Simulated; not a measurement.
## AgCl — field gradients at the nuclei

The cell is a COD entry (listed for 8.6 GPa), ions relaxed with r2SCAN at fixed cell.

```
CELL_PARAMETERS angstrom
3.53000 0.00000 0.00000
0.00000 4.01100 0.00000
-0.97255 0.00000 5.15201
ATOMIC_POSITIONS crystal
Ag 0.13293 0.25000 0.20175
Ag 0.86707 0.75000 0.79825
Cl 0.33442 0.25000 0.72684
Cl 0.66558 0.75000 0.27316
```

Sites (sets of like atoms) are named by element and the number of their first atom in this list.

Level of theory: DFT, r2SCAN, plane waves and PAW, scalar-relativistic, 500 eV cutoff, Γ-centred 10×8×7 k-points, Fermi–Dirac smearing 0.01 eV.

C_Q = eQV_zz/h, which is 24.18 MHz for Q = 1 b and V_zz = 10²¹ V/m²; η = (V_xx − V_yy)/V_zz. Directions are in the Cartesian axes of the cell vectors above, for the atom listed; none is given where the gradient is under 0.02 or η is above 0.95.

**Question.** What field gradients does the calculation give at each kind of site?

**Answer.** 

```tsv
site	first atom	first shell	V_zz (10²¹ V/m²)	η	direction of V_zz (x, y, z)
Ag	1	6 Cl at 2.67–2.73 Å; also 2 Ag at 2.94 Å	2.79	0.17	0.63 0.00 0.77
Cl	3	6 Ag at 2.67–2.73 Å	-3.52	0.06	0.65 0.00 0.76
```

At this cell the r2SCAN pressure is 8 GPa, so with r2SCAN the cell would grow if it were relaxed. Without spin–orbit coupling (the program notes it for Ag) the gradients can shift by some per cent, and by up to a factor of two, as the program warns.

The relaxation (6 steps) took 4.4 min of wall time (4.4 min of CPU time) and 0.97 GiB at its peak, on 1 thread of Arm Neoverse V2 (aarch64; 8 cores open to the job, memory cap 3.0 GiB, no GPU), a shared host with a load of 0.6 a core.
